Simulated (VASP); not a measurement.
# ZrSe2 (P-3m1) in VASP: further runs

The runs below take ZrSe2 through band structure, G0W0 quasiparticle levels, with r2SCAN, TB-mBJ, LDA.

Program: VASP 6.6.1. These are calculated values, not measurements. Logs are shortened: lines on timing, memory, paths and dates and some standing lists are left out, and cuts for length are marked.

**Measured values to compare with.**

From “Stress-Tuned Optical Transitions in Layered 1T-MX2 (M= Hf, Zr, Sn; X= S, Se) Crystals”, 2022, arxiv:2210.12074, for a bulk crystal of ZrSe2: band gap 1.2 eV (indirect).

How close the calculation comes is told below.

## Step 1: The structure

Symmetry: P-3m1, No. 164, trigonal system. The conventional cell has a = 3.798 Å, b = 3.798 Å, c = 6.192 Å, α = 90.00°, β = 90.00°, γ = 120.00°. Zr (site symmetry -3m) is surrounded by 6 Se at 2.68 Å. Around Se (site symmetry 3m) lie 3 Zr at 2.68 Å.

## Step 2: Band structure, r2SCAN

The input, INCAR:

```
ALGO = Normal
EDIFF = 1E-6
ENCUT = 520
ISIF = 2
ISMEAR = 0
LASPH = T
LCHARG = F
LMAXMIX = 4
LMIXTAU = T
LREAL = F
LWAVE = F
METAGGA = R2SCAN
NBANDS = 19
NELM = 100
PREC = Accurate
SIGMA = 0.02
```

The input, KPOINTS:

```
k-points
0
Gamma
  8 8 6
```

The input, POSCAR:

```
ZrSe2
1.0
    3.7980000000      0.0000000000      0.0000000000
   -1.8990000000      3.2891644836      0.0000000000
    0.0000000000      0.0000000000      6.1920000000
Zr Se
1 2
Direct
    0.0000000000      0.0000000000      0.0000000000
    0.6666666667      0.3333333333      0.7500000000
    0.3333333333      0.6666666667      0.2500000000
```

The input, KPOINTS_OPT:

```
path GMKGALHA,LM,KH
20
line-mode
reciprocal
 0.0000000000  0.0000000000  0.0000000000  G
 0.5000000000  0.0000000000  0.0000000000  M

 0.5000000000  0.0000000000  0.0000000000  M
 0.3333333333  0.3333333333  0.0000000000  K

 0.3333333333  0.3333333333  0.0000000000  K
 0.0000000000  0.0000000000  0.0000000000  G

 0.0000000000  0.0000000000  0.0000000000  G
 0.0000000000  0.0000000000  0.5000000000  A

 0.0000000000  0.0000000000  0.5000000000  A
 0.5000000000  0.0000000000  0.5000000000  L

 0.5000000000  0.0000000000  0.5000000000  L
 0.3333333333  0.3333333333  0.5000000000  H

 0.3333333333  0.3333333333  0.5000000000  H
 0.0000000000  0.0000000000  0.5000000000  A

 0.5000000000  0.0000000000  0.5000000000  L
 0.5000000000  0.0000000000  0.0000000000  M

 0.3333333333  0.3333333333  0.0000000000  K
 0.3333333333  0.3333333333  0.5000000000  H
```

Potentials or basis: VASP PAW PBE potentials, release 64 (Zr_sv, Se).

On the command line:

```
cat potpaw_PBE.64/Zr_sv/POTCAR potpaw_PBE.64/Se/POTCAR > POTCAR
mpirun -np 1 vasp_std > vasp.out
```

OUTCAR:

```text
EDIFF = 1E-6
   ENCUT = 520
   ISIF = 2
   ISMEAR = 0
   LASPH = T
   LREAL = F
   METAGGA = R2SCAN
   NELM = 100
   PREC = Accurate

 ion  position               nearest neighbor table
   1  0.000  0.000  0.000-   2 2.68   3 2.68   2 2.68   3 2.68   2 2.68   3 2.68
   2  0.667  0.333  0.750-   1 2.68   1 2.68   1 2.68
   3  0.333  0.667  0.250-   1 2.68   1 2.68   1 2.68

  LATTYP: Found a hexagonal cell.
 ALAT       =     3.7980000000
 C/A-ratio  =     1.6303317536

  Lattice vectors:

 A1 = (   3.7980000000,   0.0000000000,   0.0000000000)
 A2 = (  -1.8990000000,   3.2891644836,   0.0000000000)
 A3 = (   0.0000000000,   0.0000000000,   6.1920000000)

Analysis of symmetry for initial positions (statically):
=====================================================================
 Subroutine PRICEL returns:
 Original cell was already a primitive cell.

 Routine SETGRP: Setting up the symmetry group for a
 hexagonal supercell.

 Subroutine GETGRP returns: Found 12 space group operations
 (whereof 12 operations were pure point group operations)
 out of a pool of 24 trial point group operations.

The static configuration has the point symmetry D_3d.

Analysis of symmetry for dynamics (positions and initial velocities):
=====================================================================
 Subroutine PRICEL returns:
 Original cell was already a primitive cell.

 Routine SETGRP: Setting up the symmetry group for a
 hexagonal supercell.

 Subroutine GETGRP returns: Found 12 space group operations
 (whereof 12 operations were pure point group operations)
 out of a pool of 24 trial point group operations.

The dynamic configuration has the point symmetry D_3d.

 Subroutine INISYM returns: Found 12 space group operations
 (whereof 12 operations are pure point group operations),
 and found     1 'primitive' translations

----------------------------------------------------------------------------------------

                                     Primitive cell

  volume of cell :      77.3520

  direct lattice vectors                    reciprocal lattice vectors
     3.798000000  0.000000000  0.000000000     0.263296472  0.152014289  0.000000000
    -1.899000000  3.289164484  0.000000000     0.000000000  0.304028578  0.000000000
     0.000000000  0.000000000  6.192000000     0.000000000  0.000000000  0.161498708

  length of vectors
     3.798000000  3.798000000  6.192000000     0.304028578  0.304028578  0.161498708

  position of ions in fractional coordinates (direct lattice)
     0.000000000  0.000000000  0.000000000
     0.666666667  0.333333333  0.750000000
     0.333333333  0.666666667  0.250000000

  ion indices of the primitive-cell ions
   primitive index   ion index
                 1           1
                 2           2
                 3           3

----------------------------------------------------------------------------------------

 KPOINTS: k-points

Automatic generation of k-mesh.
 Grid dimensions read from file:
 generate k-points for:    8    8    6

 Generating k-lattice:

  Cartesian coordinates                     Fractional coordinates (reciprocal lattice)
     0.032912059  0.019001786  0.000000000     0.125000000 -0.000000000  0.000000000
     0.000000000  0.038003572  0.000000000     0.000000000  0.125000000  0.000000000
     0.000000000  0.000000000  0.026916451     0.000000000  0.000000000  0.166666667

  Length of vectors
     0.038003572  0.038003572  0.026916451

  Shift w.r.t. Gamma in fractional coordinates (k-lattice)
     0.000000000  0.000000000  0.000000000

 Subroutine IBZKPT returns following result:
 ===========================================

 Found     50 irreducible k-points:

 Following reciprocal coordinates:
            Coordinates               Weight
  0.000000  0.000000  0.000000      1.000000
  0.125000 -0.000000  0.000000      6.000000
  0.250000 -0.000000  0.000000      6.000000
  0.375000  0.000000  0.000000      6.000000
  0.500000 -0.000000  0.000000      3.000000
  0.125000  0.125000  0.000000      6.000000
[... 16 lines left out ...]
 -0.125000  0.500000  0.166667     12.000000
  0.250000  0.250000  0.166667     12.000000
 [... further k-points ...]
   k-points           NKPTS =     50   k-points in BZ     NKDIM =     50   number of bands    NBANDS=     19
   number of dos      NEDOS =    301   number of ions     NIONS =      3
   total plane-waves  NPLWV =  37632
   dimension x,y,z NGX =    28 NGY =   28 NGZ =   48
   dimension x,y,z NGXF=    56 NGYF=   56 NGZF=   96
   ions per type =               1   2
   NGX,Y,Z   is equivalent  to a cutoff of  12.26, 12.26, 12.89 a.u.
   NGXF,Y,Z  is equivalent  to a cutoff of  24.51, 24.51, 25.77 a.u.
 SYSTEM =  unknown system
   PREC   = accura    normal or accurate (medium, high low for compatibility)
   ISTART =      0    job   : 0-new  1-cont  2-samecut
   ICHARG =      2    charge: 1-file 2-atom 10-const
   ISPIN  =      1    spin polarized calculation?
   LNONCOLLINEAR =      F non collinear calculations
   LSORBIT =      F    spin-orbit coupling
   LASPH  =      T    aspherical Exc in radial PAW
   ENCUT  =  520.0 eV  38.22 Ry    6.18 a.u.   7.06  7.06 11.51*2*pi/ulx,y,z
   NELM   =    100;   NELMIN=  2; NELMDL= -5     # of ELM steps
   EDIFF  = 0.1E-05   stopping-criterion for ELM
[... 8 lines left out ...]
   TEBEG  =    0.0;   TEEND  =   0.0 temperature during run
   PSTRESS=    0.0 pullay stress
   NELECT =      24.0000    total number of electrons
   NUPDOWN=      -1.0000    fix difference up-down
   EMIN   =  10.00;   EMAX   =-10.00  energy-range for DOS
   EFERMI =   0.00;   METHOD = LEGACY
   ISMEAR =     0;   SIGMA  =   0.02  broadening in eV -4-tet -1-fermi 0-gaus
   EFERMI_NEDOS =   21; number of points for ismear=-14 and -15
   IALGO  =     38    algorithm
   IMIX   =      4    mixing-type and parameters
     AMIX     =   0.40;   BMIX     =  1.00
     AMIX_MAG =   1.60;   BMIX_MAG =  1.00
  volume/ion in A,a.u.               =      25.78       174.00
  Fermi-wavevector in a.u.,A,eV,Ry     =   1.108293  2.094371 16.712230  1.228314
  Thomas-Fermi vector in A             =   2.244819
   LORBIT       =      0    0 simple, 1 ext, 2 COOP (PROOUT), +10 PAW based schemes
   METAGGA = R2SCAN    functional components
   LHFCALC =     F    Hartree Fock is set to
   AEXX    =    0.0000 exact exchange contribution
   IVDW    =     0    specifies the selected vdW correction
   LEPSILON=     F    determine dielectric tensor
   LRPA    =     F    only Hartree local field effects (RPA)
 non-spin polarized calculation
 Gauss-broadening in eV      SIGMA  =   0.02
  energy-cutoff  :      520.00
  volume of cell :       77.35
 maximum number of plane-waves:      2098
   NGX = 15   NGY = 15   NGZ = 23

 number of electron      24.0000002 magnetization

 Free energy of the ion-electron system (eV)
  ---------------------------------------------------
  ext. energy  EPLUGINS =         0.00000000
  ---------------------------------------------------
  free energy    TOTEN  =       -56.10273952 eV

  energy without entropy =      -56.10273952  energy(sigma->0) =      -56.10273952

 E-fermi :   4.1086     XC(G=0):  -9.9349

 val. band max:        3.9938353017   @ k =   0.0000   0.0000   0.0000
 cond. band min:       4.6745761117   @ k =   0.5000  -0.0000   0.5000
 fundamental gap:      0.6807408100
 Fermi energy:         4.1085893009

 k-point     1 :       0.0000    0.0000    0.0000
  band No.  band energies     occupation
      1     -47.1796      2.00000
      2     -24.5236      2.00000
      3     -24.4100      2.00000
      4     -24.4100      2.00000
      5      -9.6910      2.00000
      6      -8.3732      2.00000
[... 11 lines left out ...]
     18       9.5613      0.00000
     19       9.6825      0.00000

 k-point     2 :       0.1250   -0.0000    0.0000
  band No.  band energies     occupation
      1     -47.1777      2.00000
      2     -24.5168      2.00000
      3     -24.4385      2.00000
      4     -24.4161      2.00000
      5      -9.5454      2.00000
      6      -8.3916      2.00000
[... 11 lines left out ...]
     18      10.3515      0.00000
     19      10.8114      0.00000

 k-point     3 :       0.2500   -0.0000    0.0000
  band No.  band energies     occupation
      1     -47.1732      2.00000
      2     -24.5094      2.00000
      3     -24.4973      2.00000
      4     -24.4306      2.00000
      5      -9.1732      2.00000
      6      -8.4331      2.00000
[... 11 lines left out ...]
     18      11.4164      0.00000
     19      12.1059      0.00000

 k-point     4 :       0.3750    0.0000    0.0000
  band No.  band energies     occupation
      1     -47.1686      2.00000
      2     -24.5742      2.00000
      3     -24.4826      2.00000
      4     -24.4451      2.00000
      5      -8.7875      2.00000
      6      -8.4413      2.00000
[... 11 lines left out ...]
     18      11.1014      0.00000
     19      11.6909      0.00000

 k-point     5 :       0.5000   -0.0000    0.0000
  band No.  band energies     occupation
      1     -47.1668      2.00000
      2     -24.6016      2.00000
      3     -24.4757      2.00000
      4     -24.4511      2.00000
      5      -8.6705      2.00000
      6      -8.3827      2.00000
[... 11 lines left out ...]
     18      10.5200      0.00000
     19      11.8066      0.00000

 k-point     6 :       0.1250    0.1250    0.0000
  band No.  band energies     occupation
      1     -47.1745      2.00000
      2     -24.5052      2.00000
      3     -24.4835      2.00000
      4     -24.4294      2.00000
      5      -9.2848      2.00000
      6      -8.4223      2.00000
[... 11 lines left out ...]
     18      11.6291      0.00000
     19      12.0032      0.00000

 k-point     7 :       0.2500    0.1250    0.0000
  band No.  band energies     occupation
      1     -47.1700      2.00000
      2     -24.5441      2.00000
      3     -24.4886      2.00000
      4     -24.4508      2.00000
      5      -8.8886      2.00000
      6      -8.4572      2.00000
[... 11 lines left out ...]
     18      11.9416      0.00000
     19      12.4582      0.00000

 k-point     8 :       0.3750    0.1250    0.0000
  band No.  band energies     occupation
      1     -47.1668      2.00000
      2     -24.5859      2.00000
      3     -24.4764      2.00000
      4     -24.4666      2.00000
      5      -8.6360      2.00000
      6      -8.4191      2.00000
[... 256 lines left out ...]
 k-point    20 :       0.2500    0.1250    0.1667
  band No.  band energies     occupation
      1     -47.1700      2.00000
      2     -24.5441      2.00000
      3     -24.4886      2.00000
      4     -24.4508      2.00000
      5      -8.8315      2.00000
      6      -8.5223      2.00000
[... 11 lines left out ...]
     18      11.5963      0.00000
     19      12.9531      0.00000

 k-point    21 :      -0.1250    0.3750    0.1667
  band No.  band energies     occupation
      1     -47.1700      2.00000
      2     -24.5441      2.00000
      3     -24.4886      2.00000
      4     -24.4508      2.00000
      5      -8.8911      2.00000
      6      -8.4509      2.00000
[... 11 lines left out ...]
     18      11.7137      0.00000
     19      11.9397      0.00000

 k-point    22 :       0.3750    0.1250    0.1667
  band No.  band energies     occupation
      1     -47.1668      2.00000
      2     -24.5859      2.00000
      3     -24.4764      2.00000
      4     -24.4666      2.00000
      5      -8.6139      2.00000
      6      -8.4431      2.00000
[... 11 lines left out ...]
     18      10.9348      0.00000
     19      12.1658      0.00000

 k-point    23 :      -0.1250    0.5000    0.1667
  band No.  band energies     occupation
      1     -47.1668      2.00000
      2     -24.5859      2.00000
      3     -24.4764      2.00000
      4     -24.4666      2.00000
      5      -8.6872      2.00000
      6      -8.3603      2.00000
[... 11 lines left out ...]
     18      11.0869      0.00000
     19      11.8302      0.00000

 k-point    24 :       0.2500    0.2500    0.1667
  band No.  band energies     occupation
      1     -47.1668      2.00000
      2     -24.5638      2.00000
      3     -24.4908      2.00000
      4     -24.4747      2.00000
      5      -8.5843      2.00000
      6      -8.4721      2.00000
[... 11 lines left out ...]
     18      11.5660      0.00000
     19      12.4249      0.00000

 [... further k-points ...]

------------------------ aborting loop because EDIFF is reached ----------------------------------------

  FORCE on cell =-STRESS in cart. coord.  units (eV):
  Direction    XX          YY          ZZ          XY          YZ          ZX
  --------------------------------------------------------------------------------------
  -------------------------------------------------------------------------------------
  Total        0.5973416      0.5973416      0.9107996      0.0000000      0.0000000      0.0000000
  in kB       12.3726257     12.3726257     18.8652209      0.0000000      0.0000000      0.0000000
  external PRESSURE =      14.5368241 kB  Pullay stress =       0.0000000 kB

 VOLUME and BASIS-vectors are now :
 -----------------------------------------------------------------------------
  energy-cutoff  :      520.00
  volume of cell :       77.35
      direct lattice vectors                 reciprocal lattice vectors
     3.798000000  0.000000000  0.000000000     0.263296472  0.152014289  0.000000000
    -1.899000000  3.289164484  0.000000000     0.000000000  0.304028578  0.000000000
     0.000000000  0.000000000  6.192000000     0.000000000  0.000000000  0.161498708

 POSITION                                       TOTAL-FORCE (eV/Angst)
 -----------------------------------------------------------------------------------
      0.00000      0.00000      0.00000         0.000000      0.000000      0.000000
      1.89900      1.09639      4.64400         0.000000      0.000000     -0.156461
     -0.00000      2.19278      1.54800        -0.000000     -0.000000      0.156461
 -----------------------------------------------------------------------------------
    total drift:                               -0.000000     -0.000000     -0.000000

  FREE ENERGIE OF THE ION-ELECTRON SYSTEM (eV)
  ---------------------------------------------------
  free  energy   TOTEN  =       -56.1027395157 eV

  energy  without entropy=      -56.1027395157  energy(sigma->0) =      -56.10273952
```

It took 13 min on 1 thread of Intel Xeon Platinum 8259CL at 2.50GHz (Skylake/Cascade Lake), shared host; peak memory 0.27 GiB.

What came out:

```yaml
Free_energy: -56.1027 eV
Pressure: 1.5 GPa
Largest_force: 0.156 eV/Å
Band_gap_on_the_k_mesh: 0.68 eV, indirect (least direct gap 1.35 eV)
Band_gap_along_the_path: 0.67 eV, indirect (least direct gap 1.35 eV)
```

Forces in eV/Å, atoms in the order of the input:
```
Zr   0.000  0.000  0.000
Se   0.000  0.000 -0.156
Se   0.000  0.000  0.156
```

Stress tensor (GPa, compression positive):
```
1.24 0.00 0.00
0.00 1.24 0.00
0.00 0.00 1.89
```

Levels at the corners of the path, in eV from the valence-band top:
```tsv
point	band 9	band 10	band 11	band 12	band 13	band 14	band 15	band 16
Γ	-2.85	-0.08	-0.08	-0.01	1.35	1.35	1.94	4.63
M	-2.70	-2.61	-2.18	-1.43	0.87	2.86	3.23	5.24
M	-2.70	-2.61	-2.18	-1.43	0.87	2.86	3.23	5.24
K	-3.63	-2.36	-2.36	-1.80	2.03	2.93	2.93	4.40
K	-3.63	-2.36	-2.36	-1.80	2.03	2.93	2.93	4.40
Γ	-2.85	-0.08	-0.08	-0.01	1.35	1.35	1.94	4.63
Γ	-2.85	-0.08	-0.08	-0.01	1.35	1.35	1.94	4.63
A	-2.80	-2.07	-0.24	-0.24	1.32	1.32	2.36	5.03
A	-2.80	-2.07	-0.24	-0.24	1.32	1.32	2.36	5.03
L	-2.79	-2.58	-1.11	-1.01	0.67	2.85	3.21	4.79
L	-2.79	-2.58	-1.11	-1.01	0.67	2.85	3.21	4.79
H	-3.41	-2.41	-2.07	-2.07	2.10	2.56	2.56	5.17
H	-3.41	-2.41	-2.07	-2.07	2.10	2.56	2.56	5.17
A	-2.80	-2.07	-0.24	-0.24	1.32	1.32	2.36	5.03
L	-2.79	-2.58	-1.11	-1.01	0.67	2.85	3.21	4.79
M	-2.70	-2.61	-2.18	-1.43	0.87	2.86	3.23	5.24
K	-3.63	-2.36	-2.36	-1.80	2.03	2.93	2.93	4.40
H	-3.41	-2.41	-2.07	-2.07	2.10	2.56	2.56	5.17
```

Caveat: the PAW data sets were made with another functional, which shifts forces and pressure a little.

## Step 3: Band structure, TB-mBJ

POSCAR is that of step 2.

The input, INCAR.step1:

```
ALGO = Normal
EDIFF = 1E-5
ENCUT = 520
GGA = PE
ISIF = 2
ISMEAR = 0
LASPH = T
LCHARG = F
LMAXMIX = 4
LREAL = F
LWAVE = T
NBANDS = 19
NELM = 100
PREC = Accurate
SIGMA = 0.02
```

The input, INCAR.step2:

```
ALGO = Normal
EDIFF = 1E-6
ENCUT = 520
ISIF = 2
ISMEAR = 0
ISTART = 1
LASPH = T
LCHARG = F
LMAXMIX = 4
LREAL = F
LWAVE = F
METAGGA = MBJ
NBANDS = 19
NELM = 100
PREC = Accurate
SIGMA = 0.02
```

KPOINTS is that of step 2.

KPOINTS_OPT is that of step 2.

Potentials or basis: VASP PAW PBE potentials, release 64 (Zr_sv, Se).

On the command line:

```
cat potpaw_PBE.64/Zr_sv/POTCAR potpaw_PBE.64/Se/POTCAR > POTCAR
cp INCAR.step1 INCAR
mpirun -np 1 vasp_std > vasp.out
cp INCAR.step2 INCAR
mpirun -np 1 vasp_std > vasp.out
```

Wall time 6.8 min (1 thread of Intel Xeon Platinum 8259CL at 2.50GHz (Skylake/Cascade Lake), shared host); peak memory 0.25 GiB.

The run converged. Its results:

* Band gap on the k mesh: 0.81 eV, indirect (least direct gap 1.40 eV)
* Band gap along the path: 0.80 eV, indirect (least direct gap 1.40 eV)

Levels at the corners of the path, in eV from the valence-band top:
| point | band 9 | band 10 | band 11 | band 12 | band 13 | band 14 | band 15 | band 16 |
| --- | --- | --- | --- | --- | --- | --- | --- | --- |
| Γ | -2.76 | -0.10 | -0.10 | 0.00 | 1.39 | 1.39 | 2.00 | 4.38 |
| M | -2.55 | -2.52 | -1.99 | -1.33 | 0.97 | 2.81 | 3.19 | 5.04 |
| M | -2.55 | -2.52 | -1.99 | -1.33 | 0.97 | 2.81 | 3.19 | 5.04 |
| K | -3.39 | -2.19 | -2.19 | -1.68 | 2.10 | 2.89 | 2.89 | 4.19 |
| K | -3.39 | -2.19 | -2.19 | -1.68 | 2.10 | 2.89 | 2.89 | 4.19 |
| Γ | -2.76 | -0.10 | -0.10 | 0.00 | 1.39 | 1.39 | 2.00 | 4.38 |
| Γ | -2.76 | -0.10 | -0.10 | 0.00 | 1.39 | 1.39 | 2.00 | 4.38 |
| A | -2.72 | -1.85 | -0.25 | -0.25 | 1.37 | 1.37 | 2.40 | 4.73 |
| A | -2.72 | -1.85 | -0.25 | -0.25 | 1.37 | 1.37 | 2.40 | 4.73 |
| L | -2.70 | -2.44 | -1.06 | -0.94 | 0.80 | 2.80 | 3.17 | 4.54 |
| L | -2.70 | -2.44 | -1.06 | -0.94 | 0.80 | 2.80 | 3.17 | 4.54 |
| H | -3.17 | -2.21 | -1.99 | -1.99 | 2.15 | 2.58 | 2.58 | 4.85 |
| H | -3.17 | -2.21 | -1.99 | -1.99 | 2.15 | 2.58 | 2.58 | 4.85 |
| A | -2.72 | -1.85 | -0.25 | -0.25 | 1.37 | 1.37 | 2.40 | 4.73 |
| L | -2.70 | -2.44 | -1.06 | -0.94 | 0.80 | 2.80 | 3.17 | 4.54 |
| M | -2.55 | -2.52 | -1.99 | -1.33 | 0.97 | 2.81 | 3.19 | 5.04 |
| K | -3.39 | -2.19 | -2.19 | -1.68 | 2.10 | 2.89 | 2.89 | 4.19 |
| H | -3.17 | -2.21 | -1.99 | -1.99 | 2.15 | 2.58 | 2.58 | 4.85 |

Caveat: the PAW data sets were made with another functional, which shifts forces and pressure a little.

[end of part 1 of 2]
